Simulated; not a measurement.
Levels of theory for O₃HI (P2_12_12_1)

All numbers come from an electronic-structure code. Non-magnetic throughout; all numbers are computed.

O₃HI (P2_12_12_1) from a database of computed structures, relaxed with r2SCAN+rVV10. The symmetry is P2_12_12_1 (No. 19, orthorhombic); a = 5.448 Å, b = 5.781 Å, c = 7.585 Å in the conventional setting, 11.95 Å³ an atom. H has 2 O at 1.00–1.70 Å; I has 4 O at 1.80–2.42 Å; O has 1 H at 1.70 Å and 2 I at 1.83–2.42 Å; O has 1 H at 1.00 Å and 1 I at 1.92 Å; O has 1 I at 1.80 Å.

```cif
data_structure
_symmetry_space_group_name_H-M 'P 1'
_symmetry_Int_Tables_number 1
_cell_length_a 5.4485
_cell_length_b 5.7812
_cell_length_c 7.5850
_cell_angle_alpha 90.000
_cell_angle_beta 90.000
_cell_angle_gamma 90.000
_cell_volume 238.92
loop_
_atom_site_label
_atom_site_type_symbol
_atom_site_fract_x
_atom_site_fract_y
_atom_site_fract_z
_atom_site_occupancy
H1 H 0.25891 0.67548 0.63214 1
H2 H 0.75891 0.82452 0.36786 1
H3 H 0.74109 0.17548 0.86786 1
H4 H 0.24109 0.32452 0.13214 1
I1 I 0.28975 0.09169 0.66207 1
I2 I 0.78975 0.40831 0.33793 1
I3 I 0.71025 0.59169 0.83793 1
I4 I 0.21025 0.90831 0.16207 1
O1 O 0.92757 0.02521 0.25658 1
O2 O 0.42757 0.47479 0.74342 1
O3 O 0.07243 0.52521 0.24342 1
O4 O 0.57243 0.97479 0.75658 1
O5 O 0.33994 0.19681 0.07961 1
O6 O 0.83994 0.30319 0.92039 1
O7 O 0.66006 0.69681 0.42039 1
O8 O 0.16006 0.80319 0.57961 1
O9 O 0.10000 0.83420 0.94609 1
O10 O 0.60000 0.66580 0.05391 1
O11 O 0.90000 0.33420 0.55391 1
O12 O 0.40000 0.16580 0.44609 1
```

Relaxed lattice by functional, symmetry kept:

| functional | k mesh | a (Å) | b (Å) | c (Å) | volume (Å³/atom) |
| --- | --- | --- | --- | --- | --- |
| PBE-D3(BJ) | 4×4×4 | 5.584 | 5.838 | 7.811 | 12.73 |
| r2SCAN+rVV10 | 4×4×4 | 5.448 | 5.781 | 7.585 | 11.95 |

Band edges at fixed r2SCAN+rVV10 geometry:

| level | k mesh | gap (eV) | kind | edges | least direct gap (eV) |
| --- | --- | --- | --- | --- | --- |
| PBE+SOC | 6×4×4 | 3.04 | indirect | Γ–X (0.46) → Y–Γ (0.88) | 3.09 |
| r2SCAN | 6×4×4 | 3.60 | indirect | Γ–X (0.46) → Γ | 3.67 |
| HSE06 | 4×4×2 | 4.46 | indirect | Γ–X (0.46) → Γ | 4.53 |
| PBE0 | 4×4×2 | 5.19 | indirect | Γ–X (0.46) → Γ | 5.27 |

Wave cutoffs: 420 eV, 500 eV (r2SCAN).
Points off the special ones are mesh points or PBE's searched band edges, reused at the other levels. PBE's own run along the path (3.23 eV) came before the search for the edges and missed one, so it isn't listed.

HSE06 gives an indirect gap of 4.46 eV, from Γ–X (0.46 of the way from Γ) to Γ; the least direct gap is 4.53 eV at Γ–X (0.20 of the way from Γ).

All these functionals give a gap of the same kind, indirect.

r2SCAN (ground state on 4×4×4): The electronic dielectric tensor ε∞ is 3.71, 4.40 and 4.15 along x, y and z. Born charges, averaged over directions: H +0.70, I +4.46, O -1.92 to -1.43 e. The program notes that the ground state's band table doesn't vouch for all the bands that the response reads.

Only the levels marked +SOC include spin-orbit coupling.

The meshes of the hybrids are coarse, so their gaps aren't converged to the digits shown.

Run times: 8 timed runs behind this (inputs of 20 atoms) took 12 s to 2.6 min of wall time each (median 59 s), on one NVIDIA H100 GPU, with 2 threads of AMD EPYC 7R13 (Zen 3). For example: PBE band structure, 12 s; r2SCAN single point, 14 s; r2SCAN+rVV10 relaxation, 33 s; PBE-D3(BJ) relaxation, 84 s; HSE06 single point, 1.9 min; PBE0 single point, 2.6 min. The times give a sense of scale, and aren't a controlled comparison. The hosts were shared, so the times are rough. The program was a development build.
